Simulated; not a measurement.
# Sensitivity of the gradients in ZrO2 with carbon replacing Zr to the input

Cell: a supercell of ZrO2 (fluorite type, Fm-3m) built from a COD entry (the entry's cell lengths or inner coordinates differ somewhat from later room-temperature determinations), with all atoms left at the host's positions.

Space group Fm-3m (No. 225); a = 10.1400 Å.

```
site  Wyckoff  site symmetry       x       y       z
   C       4a           m-3m  0.0000  0.0000  0.0000
 Zr2      24d           m.mm  0.2500  0.2500  0.0000
 Zr8       4b           m-3m  0.5000  0.5000  0.5000
  O9      32f            .3m  0.1250  0.1250  0.1250
 O12      32f            .3m  0.6250  0.3750  0.3750
```

One atom of each set is listed; the run and its k-mesh use a cell of 24 atoms with edges of 7.17, 7.17, 7.17 Å.

Reference run. All values are calculated (DFT, PBE, plane waves and PAW, scalar-relativistic, 420 eV cutoff, Γ-centred 3×3×3 k-points, Fermi–Dirac smearing 0.01 eV), not measured.

Q: The input is changed as follows: `magnetization`: not typed → {spin_polarized: true, initial_magnetization: 40}; `scf.max_iter`: not typed → 60. What happens to V_zz (10²¹ V/m²) and η?

A: 

```tsv
site	V_zz reference	η reference	V_zz changed	η changed
C	0.00	–	0.00	–
Zr2	-2.34	0.48	-2.07	0.44
O9	5.06	0.00	5.60	0.00
O12	1.06	0.00	0.91	0.00
```

The largest change of V_zz is on O9, from 5.06 to 5.60. In per cent, |V_zz| changes by -11 on Zr, +11 on O (all sites that start above 2). Other sites without a gradient aren't listed. The absolute magnetisation of the cell goes from 0.0 to 1.6 μB. SCF iterations: 8 and 14. New warnings: seeded moment not kept.

On the reference run: The run isn't spin-polarised, and a state with spin may lie lower. The defect repeats with the cell of 24 atoms, so it feels its images: sites between two images don't show the values beside a lone defect, and zeros or small values of η there can come from the images' arrangement. This high-symmetry form of ZrO2 is unstable when cold, to shifts of the oxygen columns, towards the tetragonal form. The symmetry of the cell holds that distortion back, wholly or in part, and it would change the field gradients, the more the larger the distortion. The defect cell has no gap above 0.1 eV on its mesh, so the values can hang on the smearing and the k-mesh. Without spin–orbit coupling (the program notes it for Zr) the gradients can shift by some per cent, and by up to a factor of two, as the program warns. The neighbours have not yet relaxed around the defect (largest force 0.39 eV/Å), so a real crystal will differ.

Run times: of two timed runs behind this (inputs of 24 atoms), the shorter took 8.4 s of wall time and the longer 24 s, on one thread of Intel Xeon 6975P-C (Granite Rapids). Launch command: `dft run input.yaml --threads 1 --pin off --max-ram 3072MiB --backend cpu --events-out ev --progress --plain --runs-dir out`. The machines were shared, and the program was a development build.
